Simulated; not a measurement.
Settings compared: ScAs

Input:

```yaml
crystal:
  lattice:
    - [0.0, 2.771691, 2.771691]
    - [2.771691, 0.0, 2.771691]
    - [2.771691, 2.771691, 0.0]
  atoms:
    - { symbol: As, position: [0.5, 0.5, 0.5] }
    - { symbol: Sc, position: [0.0, 0.0, 0.0] }
  symmetry: { tolerance: 0.0003 }
kpoints:
  mp_grid: { grid: [6, 6, 6], shift: [0, 0, 0] }
magnetization:
  spin_polarized: false
scf:
  occupations: { method: fermi_dirac }
hamiltonian:
  pseudopotentials: { kind: paw }
  xc: r2scan
basis:
  ecutwfc: 500
output:
  forces: true
  stress: true
  eigenvalues: true
relax:
  max_steps: 40
  cell: {}
```

Launch command:

```bash
dft run input.yaml --threads 1 --pin off --max-ram 2560MiB --backend cpu --events-out ev --progress --plain --runs-dir out
```

Origin of the cell: a database entry, scaled a little.

The smearing width isn't typed, so it takes its default of 0.1 eV.

Output of this run (shortened):

```
Pseudopotentials: kind: paw
Pseudopotential: As, paw, valence charge 15, recommended cutoff 500 eV (meta_gga), As.paw
Pseudopotential: Sc, paw, valence charge 11, recommended cutoff 500 eV (meta_gga), Sc.paw
Functional definition: r2SCAN
  exchange = r2scan_x(k0 = k0, k1 = k1, a1 = a1)
  correlation = r2scan_c
Crystal: 2 atoms, lattice volume = 42.586 Å³
Basis set: ecut = 500 eV, 1067 PW (Γ), exchange–correlation on 120×120×120 points (64 copies of the dense FFT grid, shifted against one another)
Bands: 17, of which v1, the nominal top of the filled ones, is band 13 counted from 1 (12 counted from 0)
Symmetry: 48 space group operations
Space group: Fm-3m (ITA 225), of the structure as read, at distance tolerance 1.0e-3 Å
[… 7 lines left out …]
Initial density: superposition of atomic densities (neutral atoms: chi_scale 0, normalization atom), corrected by the library's trained network
Functional: x = r2scan, c = r2scan; τ floored in thin density (d = 2e-4 eV/Å³)
SCF iter   1: F=—  HF=-7008.355390 eV  Δρ=1.42e-2  dr2=1.46e-1  dr2_τ=8.80e-3
SCF iter   2: F=—  HF=-7008.378824 eV  Δρ=9.32e-3  dr2=5.73e-2  dr2_τ=5.02e-3
SCF iter   3: F=—  HF=-7008.364175 eV  Δρ=2.06e-3  dr2=1.27e-3  dr2_τ=5.56e-5
SCF iter   4: F=—  HF=-7008.365037 eV  Δρ=1.24e-3  dr2=1.14e-3  dr2_τ=2.13e-5
SCF iter   5: F=—  HF=-7008.364838 eV  Δρ=6.85e-4  dr2=3.62e-4  dr2_τ=2.29e-6
SCF iter   6: F=—  HF=-7008.364767 eV  Δρ=8.91e-5  dr2=5.14e-6  dr2_τ=5.53e-8
SCF iter   7: F=—  HF=-7008.364767 eV  Δρ=8.50e-6  dr2=3.72e-8  dr2_τ=1.28e-9
SCF iter   8: F=-7008.364767 eV  HF=-7008.364767 eV  Δρ=1.90e-6  dr2=2.53e-9  dr2_τ=6.53e-11
relax step   1: F+E_penalty+E_count = -7008.364767 eV  Δ(F+E_penalty+E_count) = +0.000e0 eV  max|allowed force component| = 0.0 eV/Å  Δτ_max = 0.0000 Å  P = -3.147 GPa  Ω = 42.586 Å³  (8 SCF […]
relax step   2: F+E_penalty+E_count = -7008.365839 eV  Δ(F+E_penalty+E_count) = -1.073e-3 eV  max|allowed force component| = 0.0 eV/Å  Δτ_max = 0.0000 Å  P = +3.528 GPa  Ω = 39.606 Å³  energy […]
relax step   3: F+E_penalty+E_count = -7008.380733 eV  Δ(F+E_penalty+E_count) = -1.489e-2 eV  max|allowed force component| = 0.0 eV/Å  Δτ_max = 0.0000 Å  P = -0.172 GPa  Ω = 41.127 Å³  energy […]
relax step   4: F+E_penalty+E_count = -7008.380799 eV  Δ(F+E_penalty+E_count) = -6.522e-5 eV  max|allowed force component| = 0.0 eV/Å  Δτ_max = 0.0000 Å  P = -0.009 GPa  Ω = 41.054 Å³  energy […]
relax step   5: F+E_penalty+E_count = -7008.380341 eV  Δ(F+E_penalty+E_count) = +4.577e-4 eV  max|allowed force component| = 0.0 eV/Å  Δτ_max = 0.0000 Å  P = -0.015 GPa  Ω = 41.054 Å³  stress off target by 1.49e-2 GPa […]
SCF 5 converged in 5 iterations: F = -7008.380341 eV  dr2 = 1.45e-11
basis re-selected at this cell: Δ(F+E_penalty+E_count) = +4.577e-4 eV, ΔP = -0.006 GPa vs the last step (what re-selecting the basis moved, of the pressure what is left beyond the Pulay corre […]
SCF converged after 5 iterations
Free energy (F): -7008.380341 eV
Harris-Foulkes:  -7008.380341 eV  (|F-HF|=1.46e-11)
Internal energy: -7008.372150 eV  (E = F + TS)
E sigma→0 (E₀):  -7008.376245 eV
Entropy (-TS):   -0.008191 eV (-4.095 meV/atom)
Fermi energy:    10.840317 eV
--- Per-component energies (eV) ---
  E_band       = -384.113848
  E_kinetic    = 366.695359
  E_local      = -2428.619533  (includes V_loc(G=0)·N_el)
  E_nonlocal   = -590.164119
  E_hartree    = 1192.096288
  E_xc         = -176.982375
  E_vxc        = -229.234583  (∫ρ·V_xc dr)
  E_paw        = -2811.185979  (= ΣΔE_a)
  E_vpaw       = 99.361549  (= ΣTr[D̂ρ^β])
  E_aug_tail   = -0.000003  (compensation charges beyond the density's cutoff)
  E_vtau       = 13.655020  (kinetic-family band-sum trace: ∫τ·v_τ [+ j·A + Jᵃ·Aᵃ] dr)
  E_ewald      = -2558.515888
  E_core_change = -1.695900  (= ΣΔE_core)
  E_smearing   = -0.008191  (= −TS)
  Σ components = -7008.380341   (vs F -7008.380341, Δ=0.00e0)
--- Forces (eV/Å), atoms counted from 1 ---
  atom   1  As     0.000000     0.000000     0.000000
  atom   2  Sc    -0.000000     0.000000     0.000000
  max |Σ_I F_I| component: 0.0 eV/Å
--- Stress (GPa, compression-positive) ---
       -0.014858      -0.000000      -0.000000
       -0.000000      -0.014858      -0.000000
       -0.000000      -0.000000      -0.014858
  P = ⅓ Tr σ = -0.0149 GPa (-0.149 kbar)
--- Relaxed structure (4 steps of the walk, 4 accepted, 1 SCFs on fresh bases) ---
  F+E_penalty+E_count = -7008.380341 eV   max|allowed force component| = 0.0 eV/Å   (the final SCF, on the basis selected at the relaxed cell)
  cell:  # Å, volume = 41.0537 Å³
    - [0.0, 2.738046, 2.738046]
    - [2.738046, 0.0, 2.738046]
    - [2.738046, 2.738046, 0.0]
  atoms:
    - { symbol: As, position: [0.5, 0.5, 0.5] }
    - { symbol: Sc, position: [0.0, 0.0, 0.0] }
```

The same input was run again with these changes:

1. `scf.n_extra_bands` default → 1; `scf.initial_density.chi_scale` default → 0.3
2. `accuracy` default → medium; `scf.algorithm` default → direct_min; `scf.convergence.dr2_threshold` default → 1.0e-08
3. `kpoints.mp_grid.grid` [6, 6, 6] → [8, 8, 8]; `scf.occupations.method` fermi_dirac → tetrahedron_uncorrected
4. `crystal.lattice` scaled; `scf.max_iter` default → 80

```tsv
run	end	SCF iterations	volume (Å³/atom)	max force component (eV/Å)	moment (μB)	ΔE(σ→0) (meV/atom)
base	converged	30	20.53	0.000	–	0
1	converged	30	20.53	0.000	–	0.00
2	converged	27	20.53	0.000	–	0.00
3	converged	32	20.56	0.000	–	5.22
4	converged	96	20.52	0.000	–	–
```

Energies are compared only where functional, datasets, charge and starting cell are the same.

Caveats of the base run: the k mesh is coarse if the cell is a metal; the relaxation held the start's symmetry, so the end may be a saddle point.

Run 3: forces and stress under tetrahedra may miss the slope of the energy.

The base run took 12 s on 1 thread of Arm Neoverse V2 (shared host), peak memory 0.49 GiB, from the program's own first density.
